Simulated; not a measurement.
A relaxation computed with an electronic-structure code, from input to last step.

```yaml
crystal:
  lattice:
    - [4.0128031766, 0.0, 0.0]
    - [-2.0064015883, 3.4751894913, 0.0]
    - [0.0, 0.0, 20.0555975053]
  atoms:
    - { symbol: In, position: [0.3333333333, 0.6666666667, 0.166141305] }
    - { symbol: In, position: [0.0, 0.0, 0.4994746383] }
    - { symbol: In, position: [0.6666666667, 0.3333333333, 0.8328079716] }
    - { symbol: Ga, position: [0.6666666667, 0.3333333333, 0.3331140022] }
    - { symbol: Ga, position: [0.3333333333, 0.6666666667, 0.6664473355] }
    - { symbol: Ga, position: [0.0, 0.0, 0.9997806689] }
    - { symbol: P, position: [0.6666666667, 0.3333333333, 0.2138424122] }
    - { symbol: P, position: [0.3333333333, 0.6666666667, 0.0369032806] }
    - { symbol: P, position: [0.3333333333, 0.6666666667, 0.5471757455] }
    - { symbol: P, position: [0.0, 0.0, 0.370236614] }
    - { symbol: P, position: [0.0, 0.0, 0.8805090789] }
    - { symbol: P, position: [0.6666666667, 0.3333333333, 0.7035699473] }
basis:
  ecutwfc: 420
kpoints:
  mp_grid: { grid: [12, 12, 2] }
hamiltonian:
  xc: pbe
scf:
  occupations: { method: gaussian, width: 0.02 }
output:
  forces: true
  stress: true
  eigenvalues: true
  write_density: true
  write_potential: true
  elf: true
  volumetric_format: npy
relax:
  adjacent_minimum: "off"
  f_tol: 0.008
  max_steps: 40
  cell: { stress_tol: 0.015, fix: [a, b, gamma] }
```

```bash
dft run input.yaml --threads 1 --pin off --max-ram 2560MiB --backend cpu --events-out ev --progress --plain --runs-dir out
```

Theory: DFT PBE, scalar-relativistic, plane waves, PAW.

Of 5 frames 4 are shown, positions in Å and forces in eV/Å; the SCF threshold varies from step to step. Steps run on the plane waves of an earlier cell, with a Pulay correction in the pressure. The basis is chosen afresh for the last frame, the zero of the energies, and at times for earlier ones too; energy and pressure step there, also at an unchanged geometry.

```xyz
12
Lattice="4.0128 0.0000 0.0000 -2.0064 3.4752 0.0000 0.0000 0.0000 20.0556" Properties=species:S:1:pos:R:3:forces:R:3 pbc="T T T" step=1 free_energy_over_end_meV_per_atom=0.57 pressure_GPa=0.98
In    0.0000    2.3168    3.3321    0.0000    0.0000   -0.1617
In    0.0000    0.0000   10.0173    0.0000    0.0000   -0.1617
In    2.0064    1.1584   16.7025    0.0000    0.0000   -0.1617
Ga    2.0064    1.1584    6.6808    0.0000    0.0000   -0.1008
Ga    0.0000    2.3168   13.3660    0.0000    0.0000   -0.1008
Ga    0.0000    0.0000   20.0512    0.0000    0.0000   -0.1008
P     2.0064    1.1584    4.2887    0.0000    0.0000    0.1628
P     0.0000    2.3168    0.7401    0.0000    0.0000    0.0997
P     0.0000    2.3168   10.9739    0.0000    0.0000    0.1628
P     0.0000    0.0000    7.4253    0.0000    0.0000    0.0997
P     0.0000    0.0000   17.6591    0.0000    0.0000    0.1628
P     2.0064    1.1584   14.1105    0.0000    0.0000    0.0997
12
Lattice="4.0128 0.0000 0.0000 -2.0064 3.4752 0.0000 0.0000 0.0000 20.0459" Properties=species:S:1:pos:R:3:forces:R:3 pbc="T T T" step=2 free_energy_over_end_meV_per_atom=0.07 pressure_GPa=0.94
In    0.0000    2.3168    3.3168    0.0000    0.0000    0.0349
In    0.0000    0.0000    9.9987    0.0000    0.0000    0.0349
In    2.0064    1.1584   16.6807    0.0000    0.0000    0.0349
Ga    2.0064    1.1584    6.6779    0.0000    0.0000   -0.0683
Ga    0.0000    2.3168   13.3599    0.0000    0.0000   -0.0683
Ga    0.0000    0.0000   20.0419    0.0000    0.0000   -0.0683
P     2.0064    1.1584    4.2944    0.0000    0.0000    0.0383
P     0.0000    2.3168    0.7454    0.0000    0.0000   -0.0050
P     0.0000    2.3168   10.9764    0.0000    0.0000    0.0383
P     0.0000    0.0000    7.4274    0.0000    0.0000   -0.0050
P     0.0000    0.0000   17.6584    0.0000    0.0000    0.0383
P     2.0064    1.1584   14.1093    0.0000    0.0000   -0.0050
12
Lattice="4.0128 0.0000 0.0000 -2.0064 3.4752 0.0000 0.0000 0.0000 20.0328" Properties=species:S:1:pos:R:3:forces:R:3 pbc="T T T" step=3 free_energy_over_end_meV_per_atom=0.01 pressure_GPa=1.01
In    0.0000    2.3168    3.3191    0.0000    0.0000   -0.0125
In    0.0000    0.0000    9.9967    0.0000    0.0000   -0.0125
In    2.0064    1.1584   16.6743    0.0000    0.0000   -0.0125
Ga    2.0064    1.1584    6.6666    0.0000    0.0000    0.0345
Ga    0.0000    2.3168   13.3442    0.0000    0.0000    0.0345
Ga    0.0000    0.0000   20.0218    0.0000    0.0000    0.0345
P     2.0064    1.1584    4.2947    0.0000    0.0000   -0.0236
P     0.0000    2.3168    0.7442    0.0000    0.0000    0.0016
P     0.0000    2.3168   10.9723    0.0000    0.0000   -0.0236
P     0.0000    0.0000    7.4218    0.0000    0.0000    0.0016
P     0.0000    0.0000   17.6499    0.0000    0.0000   -0.0236
P     2.0064    1.1584   14.0994    0.0000    0.0000    0.0016
12
Lattice="4.0128 0.0000 0.0000 -2.0064 3.4752 0.0000 0.0000 0.0000 20.0358" Properties=species:S:1:pos:R:3:forces:R:3 pbc="T T T" step=5 free_energy_over_end_meV_per_atom=0.00 pressure_GPa=0.99
In    0.0000    2.3168    3.3184    0.0000    0.0000   -0.0001
In    0.0000    0.0000    9.9970    0.0000    0.0000   -0.0001
In    2.0064    1.1584   16.6755    0.0000    0.0000   -0.0001
Ga    2.0064    1.1584    6.6699    0.0000    0.0000   -0.0004
Ga    0.0000    2.3168   13.3485    0.0000    0.0000   -0.0004
Ga    0.0000    0.0000   20.0271    0.0000    0.0000   -0.0004
P     2.0064    1.1584    4.2940    0.0000    0.0000    0.0006
P     0.0000    2.3168    0.7445    0.0000    0.0000    0.0000
P     0.0000    2.3168   10.9726    0.0000    0.0000    0.0006
P     0.0000    0.0000    7.4231    0.0000    0.0000    0.0000
P     0.0000    0.0000   17.6512    0.0000    0.0000    0.0006
P     2.0064    1.1584   14.1017    0.0000    0.0000    0.0000
```

It took 7.6 min on 1 thread of Arm Neoverse V1, on a shared host, peak memory 0.79 GiB.